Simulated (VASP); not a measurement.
Runs of VASP 6.6.1 on LaCoO3. The structure is trigonal, space group R-3c (No. 167). The conventional cell has a = 5.618 Å, b = 5.618 Å, c = 13.174 Å, α = 90.00°, β = 90.00°, γ = 120.00°. La (site symmetry 32) is surrounded by 9 O at 2.41 to 2.76 Å. Co (site symmetry -3) has 6 O at 2.00 Å as nearest neighbours. O (site symmetry 2) has 2 Co at 2.00 Å as nearest neighbours. 

| task | level | U | cell | k mesh | cutoff (eV) | grid for exact exchange (PRECFOCK) | screening parameter | k mesh for the DOS | occupations for the DOS | mesh quality | gap on the mesh (eV) | pressure (GPa) | moment (μB) | largest force (eV/Å) |
| --- | --- | --- | --- | --- | --- | --- | --- | --- | --- | --- | --- | --- | --- | --- |
| band structure | PBE+U | Co d U = 3.3 eV | R-3c, 12.01 Å³/atom | 6 × 6 × 6 | 520 | - | - | - | - | not flagged | - | 0.2 | 7.23 | - |
| relaxation of cell and atoms | PBE+U | Co d U = 3.3 eV | relaxed | 6 × 6 × 6 | 600 | - | - | - | - | not flagged | none | 0.1 | 7.24 | 0.01 |
| band structure | HSE06 | - | R-3c, 12.01 Å³/atom | 3 × 3 × 3 | 520 | Fast | 0.2 1/A | - | - | coarse | (a) | -6.9 | 4.00 | (b) |
| single point | PBE+U | Co d U = 3.3 eV | R-3c, 11.02 Å³/atom | 6 × 6 × 6 | 600 | - | - | - | - | not flagged | none | 11.6 | (c) | - |
| density of states | PBE+U | Co d U = 3.3 eV | R-3c, 12.01 Å³/atom | 6 × 6 × 6 | 520 | - | - | 9 × 9 × 9 | tetrahedron | not flagged | - | - | 7.23 | - |

Alike in all rows: potentials or basis VASP PAW PBE potentials, release 64 (La, Co, O); spin collinear, ferromagnetic start; smearing gaussian 0.03 eV.

Q: Fill in the values left out.

A: (a) 0.17; (b) 0.13; (c) 5.41.

Caveats: some runs use coarse meshes; spin-orbit coupling is left out, which moves the levels of the heavy elements (some runs); the PAW data sets were made with another functional, which shifts forces and pressure a little (some runs); the mesh misses the band edges, which the band path finds closer together (some runs); tetrahedron occupations give inexact forces and stress in metals (some runs).

A k mesh can miss the band edges, and the runs leave out spin-orbit coupling on La.

A gap of «none» marks a metal or a gap under the smearing width.

Time and hardware: 5 timed runs behind this (inputs of 10 atoms) took 4.8 to 92 min of wall time each (median 6.2 min), on 4 MPI ranks of Intel Xeon 6975P-C (Granite Rapids). For example: PBE+U single point, 4.8 min; PBE+U band structure, 6 min; PBE+U cell relaxation, 31 min; HSE06 band structure, 92 min. Launch command: `mpirun -np 4 vasp_std > vasp.out`. The times give a sense of scale, and aren't a controlled comparison. The hosts were shared, so the times are rough.
